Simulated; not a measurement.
## Calculated gradients around a point defect for AsF3 with sulfur replacing F

Defect: sulfur replacing F, cell charge -1, 32 atoms; a supercell of AsF3 (space group Pna2_1) built from a computed structure from the Materials Project (it need not be an observed phase), with the ions relaxed around the defect (PBE).

```cif
data_structure
_symmetry_space_group_name_H-M 'P 1'
_symmetry_Int_Tables_number 1
_cell_length_a 8.7648
_cell_length_b 9.8423
_cell_length_c 8.4514
_cell_angle_alpha 56.643
_cell_angle_beta 69.708
_cell_angle_gamma 53.649
_cell_volume 490.22
loop_
_atom_site_label
_atom_site_type_symbol
_atom_site_fract_x
_atom_site_fract_y
_atom_site_fract_z
_atom_site_occupancy
As1 As 0.50600 0.24242 0.97424 1
As2 As 0.99088 0.76387 0.44124 1
As3 As 0.99513 0.25365 0.53952 1
As4 As 0.51292 0.75582 0.03928 1
As5 As 0.05095 0.71219 0.99837 1
As6 As 0.53778 0.21518 0.48834 1
As7 As 0.46560 0.80032 0.49013 1
As8 As 0.96470 0.29135 0.98497 1
S9 S 0.20774 0.42178 0.92313 1
F10 F 0.74041 0.90692 0.41855 1
F11 F 0.13217 0.00580 0.68722 1
F12 F 0.66038 0.50810 0.17887 1
F13 F 0.08694 0.54962 0.24537 1
F14 F 0.55440 0.09129 0.73993 1
F15 F 0.32796 0.80753 0.36884 1
F16 F 0.83461 0.30301 0.84707 1
F17 F 0.17772 0.12616 0.91664 1
F18 F 0.68101 0.64145 0.41688 1
F19 F 0.37286 0.43912 0.48422 1
F20 F 0.90539 0.90553 0.06544 1
F21 F 0.07117 0.21765 0.33638 1
F22 F 0.59240 0.73774 0.82468 1
F23 F 0.51044 0.30973 0.13607 1
F24 F 0.97233 0.83685 0.60091 1
F25 F 0.94231 0.10520 0.19987 1
F26 F 0.45065 0.61316 0.70415 1
F27 F 0.35984 0.17243 0.50762 1
F28 F 0.83905 0.72330 0.99778 1
F29 F 0.78945 0.24365 0.57458 1
F30 F 0.32009 0.72842 0.07099 1
F31 F 0.49853 0.02634 0.16293 1
F32 F 0.96741 0.56365 0.61658 1
```

Sites (sets of like atoms) are named by element and the number of their first atom in this list.

The defect sits at fractional position (0.2077, 0.4218, 0.9231).

Method: Kohn–Sham DFT, PBE, plane waves and PAW, scalar-relativistic, 420 eV cutoff, Γ-centred 3×3×3 k-points, Fermi–Dirac smearing 0.01 eV, cell charge -1.

C_Q = eQV_zz/h, which is 24.18 MHz for Q = 1 b and V_zz = 10²¹ V/m²; η = (V_xx − V_yy)/V_zz.

Moments used: Q(33S) = -69.40 mb; Q(75As) = 311.0 mb. A dash for C_Q marks nuclei without such a moment.

The last gradient column comes from a run on the pure host: its own cell of 16 atoms at the same lattice, PBE, 4×5×4 k-points, ions relaxed with PBE. Small differences can come from the two k-meshes.

Q: List the sites by distance from the defect with their parameters.

A: The run is not spin-polarised.

```csv
site,atoms alike,distance (Å),V_zz (10²¹ V/m²),η,C_Q (MHz),V_zz (η) in the pure host
S,1,0.00,13.13,0.71,-22.0,F 15.33 (0.16)
As1,1,2.15,-35.7,0.33,-269,-23.7 (0.05)
As5,1,2.68,-18.50,0.57,-139,-23.7 (0.05)
As8,1,2.86,-20.7,0.20,-155,-23.7 (0.05)
F31,1,2.98,16.30,0.25,–,16.13 (0.10)
F28,1,2.99,17.16,0.10,–,16.13 (0.10)
F23,1,3.03,16.00,0.21,–,15.78 (0.14)
F32,1,3.07,15.89,0.10,–,16.13 (0.10)
F17,1,3.10,16.58,0.21,–,15.78 (0.14)
As4,1,4.95,-23.9,0.05,-180,-23.7 (0.05)
F18,1,5.30,16.18,0.12,–,15.78 (0.14)
```

The nearest sites are listed, then the nearest (where missing) and the farthest of each element: 11 of 32 sites, with |V_zz| up to 24.3 on the others.

Against the pure host, among the host's own atoms, the gradient tensor moves most on As1 at 2.15 Å, by 30.7 along its most changed direction (V_zz from -23.7 to -35.7); on F18, the farthest listed (5.30 Å), it moves by 0.88.

The impurity has 1 As at 2.15 Å; also 1 As at 2.68 Å.

The defect repeats with the cell of 32 atoms, so it feels its images. As4 and F18 lie about as near to a second image as to the first, so V_zz and η there (zeros too) aren't those beside a lone defect. A uniform background compensates the cell's charge.

Timing: of two timed runs behind this (inputs of 16 to 32 atoms), the shorter took 1.7 min of wall time and the longer 23 min, on 1 to 4 threads of Arm Neoverse N1 or Arm Neoverse V1. Launch command of the longer: `dft run input.yaml --threads 1 --pin off --max-ram 3072MiB --backend cpu --events-out ev --progress --plain --runs-dir out`. The machines were shared with other jobs. The program was a development build.
